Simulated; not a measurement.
# YRh2 under pressure: fit and missing row

YRh2, Fd-3m, a = 7.444 Å. The structure is a COD entry; whether it is the stable form wasn't checked. The program: PBEsol, PAW, 420 eV, Γ-centred 8×8×8 mesh on 6 atoms, Gaussian smearing 0.10 eV; no spin polarisation. Cell and atoms are relaxed at each pressure, and no other structure is tried, so the rows at high pressure may lie past a change of phase.

| V (Å³/atom) | P (GPa) |
| --- | --- |
| 13.009 | 90.00 |
| ? | 49.99 |
| 15.364 | 24.99 |
| 16.177 | 12.00 |
| 16.806 | 4.05 |
| 17.088 | 0.99 |
| 17.185 | 0.00 |
| 17.287 | -1.01 |

Q: Take V0 = 17.185 Å³/atom, fit the third-order Birch–Murnaghan form to the other rows, and predict the missing volume.

A: With the Eulerian strain f = ½[(V0/V)^(2/3) − 1] and y = P/[3f(1 + 2f)^(5/2)], the form is the line y = B0 + 1.5 B0 (B0′ − 4) f. Rows (f, y): 0.10197, 185.0; 0.03877, 178.3; 0.02056, 175.9; 0.00749, 173.7; 0.00189, 173.0; -0.00197, 172.6. Means f = 0.02812, y = 176.42; Σ(Δf)² = 0.007643, ΣΔfΔy = 0.9184; the slope is their ratio. y = 173.0 + 120.1 f GPa, so B0 = 173.0 GPa and B0′ = 4 + 2 × (120.1)/(3 × 173.0) = 4.46. P = 49.99 GPa is met at f = 0.06716 (y = 181.07), so V = V0 (1 + 2f)^(−3/2) = 14.225 Å³/atom. The run gave 14.230 Å³/atom, so the fit is 0.005 Å³/atom too low, within twice the rms miss on the fitted rows (0.003 Å³/atom).

The mesh isn't the same in all rows (8×8×8, 10×10×10).

Time and hardware: 8 of the runs behind this (inputs of 6 atoms) took 4.8 to 54 s of wall time each (median 9.2 s), on one thread of AMD EPYC 9R45 (Zen 5) or Intel Xeon Platinum 8259CL (Skylake/Cascade Lake). Of these: PBEsol cell relaxation, 54 s. The hosts were shared, so the times are rough. The program was a development build.
